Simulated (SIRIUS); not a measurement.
The system is SiO2.

```
Si O
1.0
     5.06907    0.00000    0.00000
    -2.53454    4.38995    0.00000
     0.00000    0.00000    8.55849
Si O
4 8
Direct
  0.33333 0.66667 0.43713
  0.33333 0.66667 0.06287
  0.66667 0.33333 0.56287
  0.66667 0.33333 0.93713
  0.42126 0.00000 0.00000
  0.33333 0.66667 0.25000
  0.66667 0.33333 0.75000
  0.00000 0.57874 0.50000
  0.57874 0.57874 0.00000
  0.57874 0.00000 0.50000
  0.42126 0.42126 0.50000
  0.00000 0.42126 0.00000
```

The cell comes from a database or a generator and needn't be the stable form of this composition.

Program: SIRIUS 7.12.0. Alike in all runs: task single point; no spin polarisation; cell as given; k mesh 3 × 3 × 2; cutoff (eV) 1152; smearing fermi-dirac 0.05 eV; the mesh is coarse, so values aren't converged.

**Question.** Order these runs on this cell by their band gap on the k mesh, lowest first.
A. level LDA; potentials or basis PseudoDojo 0.4.1 PBE standard (scalar relativistic); libxc names ["XC_LDA_X", "XC_LDA_C_PW"]
B. level PBE; potentials or basis SPMS 1.0 PBE (norm-conserving); libxc names ["XC_GGA_X_PBE", "XC_GGA_C_PBE"]
C. level RPBE; potentials or basis PseudoDojo 0.4.1 PBE standard (scalar relativistic); libxc names ["XC_GGA_X_RPBE", "XC_GGA_C_PBE"]

**Answer.** A (5.34 eV), B (5.66 eV), C (5.82 eV).

Caveats: all runs use coarse meshes.

Wall time of the runs with 12 atoms in the input: RPBE single point, 36 s on 4 threads of Intel Xeon 6975P-C (Granite Rapids); LDA single point, 39 s on 4 threads of Intel Xeon 6975P-C (Granite Rapids); PBE single point, 52 s on 4 threads of Intel Xeon Platinum 8259CL (Skylake/Cascade Lake). This isn't a like-for-like benchmark. The hosts were shared, so the times are rough.
